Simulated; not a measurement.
# Sr3SnO under changes of volume

One of the cells (26.844 Å³/atom); the others are scaled copies at fixed shape and fractional positions:

```
Sn Sr O
1.0
     5.12000    0.00000    0.00000
     0.00000    5.12000    0.00000
     0.00000    0.00000    5.12000
Sn Sr O
1 3 1
Direct
  0.00000 0.00000 0.00000
  0.50000 0.50000 0.00000
  0.50000 0.00000 0.50000
  0.00000 0.50000 0.50000
  0.50000 0.50000 0.50000
```

```yaml
Program: an electronic-structure code
Functional: SVWN5
Potentials_or_basis: built-in PAW
Cutoff: "420 eV (not typed: the program's choice for these potentials)"
k_mesh: 5 × 5 × 5
Occupations: fermi-dirac, width 0.05 eV
Spin: no spin polarisation
```

```csv
volume (Å³/atom),energy over the lowest point (meV/atom),pressure (GPa)
25.233,0.00,0.2
25.770,1.23,-0.9
26.307,5.92,-1.9
26.844,13.78,-2.8
27.380,24.43,-3.6
27.917,37.64,-4.3
28.454,?,?
```

Question: What does the run at 28.454 Å³/atom give?

Answer: Energy over the lowest point 53.04 meV/atom; pressure -4.9 GPa.

Worked out: A Birch-Murnaghan fit of order 3 (a polynomial in V^(-2/3)) to the other rows has its minimum at 25.32 Å³/atom with B0 = V·E''(V) = 54 GPa and B' = 4.0. It gives 53.15 meV/atom at 28.454 Å³/atom, against the run's 53.04, and -dE/dV = -4.9 GPa, against -4.9.

Energies are extrapolated to zero smearing.

Caveats: the PAW data sets come from PBE, with cores solved anew for the run's functional, which leaves a small shift of forces and pressure.

Time and hardware: 7 timed runs behind this (SVWN5 single point; inputs of 5 atoms) needed 1.1 to 1.3 s of wall time each (median 1.2 s), on 2 threads of AMD EPYC 7B13 (Zen 3). Launch command: `dft run input.yaml --threads 2 --pin off --max-ram 5120MiB --backend cpu --events-out ev --progress --plain --runs-dir out`. The hosts were shared with other jobs. The program was a development build.
